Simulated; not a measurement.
ScBiO₃: field gradients at two levels of theory

Cell: a Materials Project structure (computed, not necessarily an observed phase), atoms as given.

Space group Cc (No. 9); a = 9.9810, b = 5.8942, c = 10.1495 Å, β = 108.92°.

```csv
site,Wyckoff,site symmetry,x,y,z
Sc1,4a,1,0.7406,0.2453,0.5010
Sc2,4a,1,0.4920,0.7485,0.2506
Bi5,4a,1,0.3600,0.3194,0.3667
Bi7,4a,1,0.6294,0.6838,0.6328
O9,4a,1,0.6524,0.9595,0.3702
O10,4a,1,0.8374,0.0190,0.6644
O11,4a,1,0.5704,0.3142,0.5819
O12,4a,1,0.4116,0.6861,0.4212
O13,4a,1,0.1332,0.0386,0.8351
O14,4a,1,0.3343,0.9754,0.1381
```

One atom of each set is listed; the run and its k-mesh use a cell of 20 atoms with edges of 5.80, 5.80, 10.15 Å.

First run. The numbers come from a DFT calculation (PBE, plane waves and PAW, scalar-relativistic, 420 eV cutoff, Γ-centred 5×5×3 k-points, Fermi–Dirac smearing 0.02 eV).

```
site  V_zz (10²¹ V/m²)     η
 Sc1              3.01  0.44
 Sc2             -1.98  0.16
 Bi5             -35.3  0.22
 Bi7             -31.4  0.32
  O9              5.02  0.24
 O10              4.47  0.21
 O11              4.00  0.16
 O12              4.32  0.10
 O13              4.33  0.33
 O14              5.14  0.29
```

Second run. The same atoms and settings, except that the functional is r2SCAN and the cutoff is 500 eV.

Task: What does the second run give?

Result: 

| site | V_zz | η | change of V_zz |
| --- | --- | --- | --- |
| Sc1 | 2.96 | 0.47 | -0.05 |
| Sc2 | -1.97 | 0.16 | +0.01 |
| Bi5 | -38.7 | 0.23 | -3.47 |
| Bi7 | -34.6 | 0.35 | -3.21 |
| O9 | 5.29 | 0.25 | +0.27 |
| O10 | 4.70 | 0.19 | +0.23 |
| O11 | 4.23 | 0.16 | +0.23 |
| O12 | 4.59 | 0.09 | +0.27 |
| O13 | 4.54 | 0.31 | +0.21 |
| O14 | 5.43 | 0.30 | +0.29 |

The largest change of V_zz is on Bi5, from -35.3 to -38.7. In per cent, |V_zz| changes by -2 to 0 on Sc, +10 on Bi, +5 to +6 on O (all sites that start above 0.5).

Spin–orbit coupling is left out, which by the program's warning shifts gradients at and beside heavy atoms such as Bi by some per cent, and by up to a factor of two.
For the second run: At this cell the principal stresses reach 5 GPa in size with r2SCAN, which can matter for small gradients. The largest force is 0.5 eV/Å, so the atoms aren't at the calculated equilibrium and relaxing them would move these values.

Timing: of two timed runs behind this (inputs of 20 atoms), the shorter took 2.2 min of wall time and the longer 4.3 min, on one thread of Arm Neoverse V1. Launch command: `dft run input.yaml --threads 1 --pin off --max-ram 3072MiB --backend cpu --events-out ev --progress --plain --runs-dir out`. The hosts were shared with other jobs. The program was a development build.
